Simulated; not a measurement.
In2O3: frozen normal mode

All numbers below come from DFT LDA, scalar-relativistic, plane waves, PAW. The runs took a 420 eV cutoff, a Γ-centred 6×6×6 mesh and Gaussian smearing (0.05 eV). No spin polarisation. Energies are free energies at this smearing, counted from the undisturbed cell; pressure is positive in compression.

Reference structure (relaxed at this level; this form isn't the usual structure):

```
In O
1.0
     2.73089    1.57668    4.79072
    -2.73089    1.57668    4.79072
     0.00000   -3.15336    4.79072
In O
4 6
Direct
  0.35768 0.35768 0.35768
  0.14232 0.14232 0.14232
  0.64232 0.64232 0.64232
  0.85768 0.85768 0.85768
  0.54553 0.95447 0.25000
  0.25000 0.54553 0.95447
  0.95447 0.25000 0.54553
  0.45447 0.04553 0.75000
  0.75000 0.45447 0.04553
  0.04553 0.75000 0.45447
```

A zone-centre mode of this cell is frozen in: each atom moves by x times its row below, so x is the largest displacement.
```
atom ux uy uz
 In1   0.000   0.000  -0.072
 In2   0.000   0.000  -0.072
 In3   0.000   0.000   0.072
 In4   0.000   0.000   0.072
  O5   0.000   0.730   0.684
  O6  -0.632  -0.365   0.684
  O7   0.632  -0.365   0.684
  O8   0.000  -0.730  -0.684
  O9   0.632   0.365  -0.684
 O10  -0.632   0.365  -0.684
```

| x (Å) | ΔE (meV/cell) | force along the mode (eV/Å) | pressure (GPa) | gap on the mesh (eV) |
| --- | --- | --- | --- | --- |
| -0.2000 | 1017.0 | 10.12 | 1.7 | 1.07 |
| -0.1000 | 255.2 | 5.10 | 0.4 | 1.24 |
| 0.0000 | 0.0 | 0.00 | 0.0 | 1.29 |
| 0.0250 | 16.0 | -1.28 | 0.0 | 1.29 |
| 0.0500 | 63.9 | -2.55 | 0.1 | 1.28 |
| 0.0750 | 143.6 | -3.83 | 0.2 | 1.26 |
| 0.1250 | 398.5 | -6.36 | 0.7 | 1.21 |
| 0.1500 | 573.4 | -7.62 | 1.0 | 1.18 |
| 0.1750 | 779.6 | -8.87 | 1.3 | 1.12 |

By symmetry 0.2000 repeats -0.2000, -0.1500 repeats 0.1500, 0.1000 repeats -0.1000, -0.0500 repeats 0.0500 in energy, with the opposite slope along the path.

Timing: 9 of the runs behind this (LDA single point; inputs of 10 atoms) took 6.7 to 27 s of wall time each (median 6.8 s), on 2 threads of Arm Neoverse V2 or Intel Xeon at 2.5 GHz (Skylake/Cascade Lake). Launch command: `dft run input.yaml --threads 2 --pin off --max-ram 5120MiB --backend cpu --events-out ev --progress --plain --runs-dir out`. The hosts were shared, and the program was a development build.
